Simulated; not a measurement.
## Sr2SnO4 — 17O NMR of the central transition

Cell: a Materials Project structure (computed, not necessarily an observed phase).

Space group Cmce (No. 64); a = 5.7240, b = 12.5671, c = 5.8137 Å.

| site | Wyckoff | site symmetry | x | y | z |
| --- | --- | --- | --- | --- | --- |
| Sr | 8f | m.. | 0.5000 | 0.6469 | 0.5122 |
| Sn | 4a | 2/m.. | 0.5000 | 0.0000 | 0.5000 |
| O7 | 8f | m.. | 0.5000 | 0.8373 | 0.4529 |
| O11 | 8e | .2. | 0.2500 | 0.9831 | 0.7500 |

One atom of each set is listed; the run and its k-mesh use a cell of 14 atoms with edges of 6.90, 6.90, 5.81 Å.

Level of theory: DFT, r2SCAN, plane waves and PAW, scalar-relativistic, 500 eV cutoff, Γ-centred 4×4×4 k-points, Fermi–Dirac smearing 0.02 eV.

17O has I = 5/2 and Q = -25.58 mb (Pyykkö 2018); at 21.1 T its Larmor frequency is ν₀ = 121.8 MHz. Only the quadrupole interaction is simulated: positions count from each site's isotropic chemical shift, and J coupling is left out, as are shift anisotropy and dipolar coupling, which fast spinning averages.

The O sites: O7 (4 atoms; 1 Sn at 2.06 Å, 1 Sr at 2.42 Å; also 4 Sr at 2.57–3.26 Å); O11 (4 atoms; 2 Sn at 2.05 Å, angle 168°; also 4 Sr at 2.65–2.86 Å).

Fitted components of the simulated spectrum:

```csv
component,|C_Q| (MHz),η
A,3.10,0.26
B,5.13,0.10
```

Q: Which site most likely gives which component?

A: By the calculation, A is O7, B is O11. At O7 V_zz points along the shorter of its two bonds, to Sn (within 2°). At O11 V_zz points along the line of its two bonds (within 3°). Like point charges on the first shell alone (each adding as 1/d³) would give the same order.

Without spin–orbit coupling (the program notes it for Sn and Sr) the gradients can shift by some per cent, and by up to a factor of two, as the program warns.

Time and hardware: the run behind this (14 atoms in its input) took 60 s of wall time on one thread of Arm Neoverse V2. Command: `dft run input.yaml --threads 1 --pin off --max-ram 2560MiB --backend cpu --events-out ev --progress --plain --runs-dir out`. The host was shared, and the program was a development build.
